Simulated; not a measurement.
# NbRu under changes of volume

One of the cells (16.155 Å³/atom); the others are scaled copies at fixed shape and fractional positions:

```
Ru Nb
1.0
     2.32893   -1.63712    0.00000
     2.32893    1.63712    0.00000
    -0.01449    0.00000    4.23709
Ru Nb
1 1
Direct
  0.50000 0.50000 0.50000
  0.00000 0.00000 0.00000
```

The cell comes from a database or a generator and needn't be the stable form of this composition.

* Program: an electronic-structure code
* Functional: LDA
* Potentials or basis: built-in PAW
* Cutoff: 420 eV (not typed: the program's choice for these potentials)
* k mesh: 10 × 10 × 6
* Occupations: fermi-dirac, width 0.05 eV
* Spin: no spin polarisation

```csv
volume (Å³/atom),energy over the lowest point (meV/atom),pressure (GPa)
15.186,0.00,-0.7
15.509,6.90,-5.9
15.832,23.77,-10.6
16.155,49.52,-14.7
16.478,83.20,-18.4
16.801,123.94,-21.7
17.124,?,?
```

Q: What does the run at 17.124 Å³/atom give?

A: Energy over the lowest point 170.96 meV/atom; pressure -24.7 GPa.

Worked out: A Birch-Murnaghan fit of order 3 (a polynomial in V^(-2/3)) to the other rows has its minimum at 15.14 Å³/atom, just outside them, with B0 = V·E''(V) = 264 GPa and B' = 4.4 at fixed shape and positions, which overstates the stiffness. It gives 170.98 meV/atom at 17.124 Å³/atom, against the run's 170.96, and -dE/dV = -24.8 GPa, against -24.7.

Energies are extrapolated to zero smearing.

Caveats: the PAW data sets come from PBE, with cores solved anew for the run's functional, which leaves a small shift of forces and pressure.

Timing: 7 timed runs behind this (LDA single point; inputs of 2 atoms) took 2.1 to 3.6 s of wall time each (median 2.4 s), on 2 threads of AMD EPYC 7R13 (Zen 3). Launch command: `dft run input.yaml --threads 2 --pin off --max-ram 5632MiB --backend cpu --events-out ev --progress --plain --runs-dir out`. The hosts were shared, and the program was a development build.
